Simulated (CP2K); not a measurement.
Wanted: the native input for a CP2K 2026.2 run.

```
Task                                : atomic charges
Functional                          : PBE
Potentials or basis                 : GTH_POTENTIALS Ta GTH-PBE-q13, C GTH-PBE-q4; SZV-MOLOPT-SR-GTH basis
Density cutoff                      : 6123 eV
k mesh                              : 10 × 10 × 10
Occupations                         : fermi-dirac, width 0.05 eV
Spin                                : no spin polarisation
SCF solver                          : diagonalisation with k points
Quickstep method                    : GPW
EPS_DEFAULT                         : 1.0E-9
EPS_SCF                             : 1.0E-6
MAX_SCF                             : 100
SCF_GUESS                           : ATOMIC
k points reduced by the point group : yes
Mesh centred on Gamma               : yes
CHOLESKY                            : OFF
EPS_EIGVAL                          : 1.0E-7
MIXING METHOD                       : BROYDEN_MIXING
MIXING ALPHA                        : 0.4
NBUFFER                             : 8
NGRIDS                              : 4
Basis sets                          : Ta SZV-MOLOPT-SR-GTH-q13, C SZV-MOLOPT-SR-GTH-q4
Potentials                          : Ta GTH-PBE-q13 of GTH_POTENTIALS, C GTH-PBE-q4 of GTH_POTENTIALS
ADDED_MOS                           : [5]
Hirshfeld SHAPE_FUNCTION            : DENSITY
VORONOI_RADII                       : VDW
REL_CUTOFF (Ry)                     : 60 Ry
MIXING BETA (1/bohr)                : 1.5 1/bohr
CUTOFF of the grids                 : 450 Ry
```

TaC:

```xyz
2
Lattice="3.1438 0.0000 0.0000 1.5719 2.7226 0.0000 1.5719 0.9075 2.5669" Properties=species:S:1:pos:R:3 pbc="T T T"
Ta    0.0000    0.0000    0.0000
C     3.1438    1.8151    1.2834
```

The input as run:

tac_charges.inp

```
&GLOBAL
  PROJECT tac_charges
  RUN_TYPE ENERGY_FORCE
  PRINT_LEVEL LOW
&END GLOBAL
&FORCE_EVAL
  METHOD QS
  STRESS_TENSOR ANALYTICAL
  &DFT
    BASIS_SET_FILE_NAME BASIS_MOLOPT
    POTENTIAL_FILE_NAME GTH_POTENTIALS
    &MGRID
      CUTOFF 450
      REL_CUTOFF 60
      NGRIDS 4
    &END MGRID
    &QS
      METHOD GPW
      EPS_DEFAULT 1.0E-9
    &END QS
    &KPOINTS
      SCHEME MONKHORST-PACK 10 10 10
      GAMMA_CENTERED T
      SYMMETRY T
      SYMMETRY_BACKEND SPGLIB
    &END KPOINTS
    &SCF
      SCF_GUESS ATOMIC
      EPS_SCF 1.0E-6
      MAX_SCF 100
      ADDED_MOS 5
      CHOLESKY OFF
      EPS_EIGVAL 1.0E-7
      &DIAGONALIZATION ON
        ALGORITHM STANDARD
      &END DIAGONALIZATION
      &MIXING ON
        METHOD BROYDEN_MIXING
        ALPHA 0.4
        BETA 1.5
        NBUFFER 8
      &END MIXING
      &SMEAR ON
        METHOD FERMI_DIRAC
        ELECTRONIC_TEMPERATURE [K] 580.226
      &END SMEAR
    &END SCF
    &XC
      &XC_FUNCTIONAL
        &GGA_X_PBE
        &END GGA_X_PBE
        &GGA_C_PBE
        &END GGA_C_PBE
      &END XC_FUNCTIONAL
    &END XC
    &PRINT
      &KPOINTS ON
      &END KPOINTS
      &MULLIKEN ON
      &END MULLIKEN
      &MO ON
        ENERGIES T
        OCCUPATION_NUMBERS T
        &EACH
          QS_SCF 0
        &END EACH
        ADD_LAST NUMERIC
      &END MO
      &LOWDIN ON
      &END LOWDIN
      &HIRSHFELD ON
        SHAPE_FUNCTION DENSITY
      &END HIRSHFELD
      &VORONOI ON
        VORONOI_RADII VDW
      &END VORONOI
    &END PRINT
  &END DFT
  &SUBSYS
    &CELL
      A 3.1437967492 0.0000000000 0.0000000000
      B 1.5718983746 2.7226078491 0.0000000000
      C 1.5718983746 0.9075359497 2.5668992968
      PERIODIC XYZ
    &END CELL
    &COORD
      SCALED
      Ta  0.0000000000 0.0000000000 0.0000000000
      C   0.5000000000 0.5000000000 0.5000000000
    &END COORD
    &KIND Ta
      BASIS_SET SZV-MOLOPT-SR-GTH-q13
      POTENTIAL GTH-PBE-q13
    &END KIND
    &KIND C
      BASIS_SET SZV-MOLOPT-SR-GTH-q4
      POTENTIAL GTH-PBE-q4
    &END KIND
    &PRINT
      &ATOMIC_COORDINATES ON
      &END ATOMIC_COORDINATES
      &CELL ON
      &END CELL
      &SYMMETRY ON
      &END SYMMETRY
    &END PRINT
  &END SUBSYS
  &PRINT
    &FORCES ON
    &END FORCES
    &STRESS_TENSOR ON
    &END STRESS_TENSOR
  &END PRINT
&END FORCE_EVAL
```

Potentials or basis: GTH_POTENTIALS Ta GTH-PBE-q13, C GTH-PBE-q4; SZV-MOLOPT-SR-GTH basis.

The run is started by

```sh
$ OMP_NUM_THREADS=1 cp2k.psmp -i tac_charges.inp -o tac_charges.out
```

It gave:

The pressure is -11.1 GPa. The band gap on the k mesh is none (metal or under the smearing width) and the mulliken charges are Ta +0.39; C -0.39 e. The hirshfeld charges are Ta +0.31; C -0.31 e and the voronoi charges are Ta +1.38; C -1.38 e.

Caveat: a minimal basis gives rough bond lengths, pressures and levels; Mulliken charges move with the basis; the basis of atomic orbitals isn't converged, which shifts pressures, moduli and gaps.

It took 15 s on 1 thread of Arm Neoverse V2 (shared host), peak memory 0.2 GiB.
